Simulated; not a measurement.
Crystal: NbRu.

```
CELL_PARAMETERS angstrom
3.18400 0.00000 0.00000
0.00000 3.18400 0.00000
0.00000 0.00000 3.18400
ATOMIC_POSITIONS crystal
Ru 0.50000 0.50000 0.50000
Nb 0.00000 0.00000 0.00000
```

Base run:

- Program: an electronic-structure code
- Functional: r2SCAN
- Potentials or basis: all-electron LAPW, scalar-relativistic
- Cutoff: 247 eV (chosen from the basis error)
- Basis error allowed: 0.001 eV/atom
- k mesh: 8 × 8 × 8
- Occupations: fermi-dirac, width 0.05 eV
- Spin: no spin polarisation

Its results: pressure -5.2 GPa.

Question: The run is repeated on the same cell with these changes: functional from r2SCAN to LDA. What comes out?

Answer: Pressure -14.1 GPa.

Wall times with 2 atoms in the input: LDA band structure, 18 s; r2SCAN band structure, 24 s. They ran on one thread of Arm Neoverse V2. Each time covers all that its run computed. The hosts were shared, and the program was a development build.
